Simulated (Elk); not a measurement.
**Compton profiles of HfN (Fm-3m)**

```
Hf N
1.0
     0.00000    2.25600    2.25600
     2.25600    0.00000    2.25600
     2.25600    2.25600    0.00000
Hf N
1 1
Direct
  0.00000 0.00000 0.00000
  0.50000 0.50000 0.50000
```

The conventional cell has a = 4.512 Å, b = 4.512 Å, c = 4.512 Å, α = 90.00°, β = 90.00°, γ = 90.00°. Hf (atom 1) is surrounded by 6 N at 2.26 Å. N (atom 2) has 6 Hf at 2.26 Å as nearest neighbours.

Unless marked otherwise, the numbers come from PBEsol, all-electron APW+lo in Elk 11.2.3 with local patches, scalar-relativistic. k mesh 10×10×10, Fermi-Dirac smearing of 0.027 eV, RKmax 7.5. Cell and positions are as listed in the database, not relaxed.

The momentum density of the 31 electrons in bands (cores left out) is summed up to 8 bohr⁻¹ and integrated over planes: J(p) = ∬ ρ(p) d²p⊥, in electrons a cell per bohr⁻¹, impulse approximation, no correlation correction.

Task: What are the directional profiles (Cartesian directions)?

Result: 

```
p (bohr⁻¹)  J[100]  J[110]  J[111]
      0.00   8.097   8.172   8.187
      0.25   7.891   7.871   7.939
      0.50   7.336   7.356   7.266
      0.75   6.488   6.402   6.354
      1.00   4.693   5.006   5.058
      1.25   3.759   3.590   3.531
      1.50   2.696   2.527   2.503
      1.75   1.856   1.915   1.973
      2.00   1.533   1.615   1.622
      2.25   1.359   1.389   1.365
      2.50   1.218   1.211   1.211
      2.75   1.120   1.095   1.103
      3.00   1.020   1.013   1.011
      3.25   0.924   0.936   0.932
      3.50   0.858   0.858   0.858
      3.75   0.794   0.784   0.785
      4.00   0.713   0.714   0.715
```

Task: How many electrons have |p| along the first direction under 4 bohr⁻¹?

Result: Twice the area under J[100] is 23.97 (the cutoff trims the planes, and the coarse grid in p adds an error of a per cent or so) of 31; the rest lies at higher momentum, in the tails that orthogonality to the cores and any tightly bound shells give, or beyond the cutoff.

Limits of these numbers: no spin-orbit coupling on heavy atoms; the listed cell is idealised, measured hot or off later refinements; this read-out of Elk was held against a second program or published values on a few crystals only; momentum cutoff trims the tails of tight shells; anisotropy of a metal carries mesh noise.

Cost: the Elk run behind this (2 atoms in its input, one SCF iteration) needed 48 s (wall time) on one thread of Arm Neoverse V2. The command was `OMP_NUM_THREADS=1 elk`. The host was shared with other jobs.
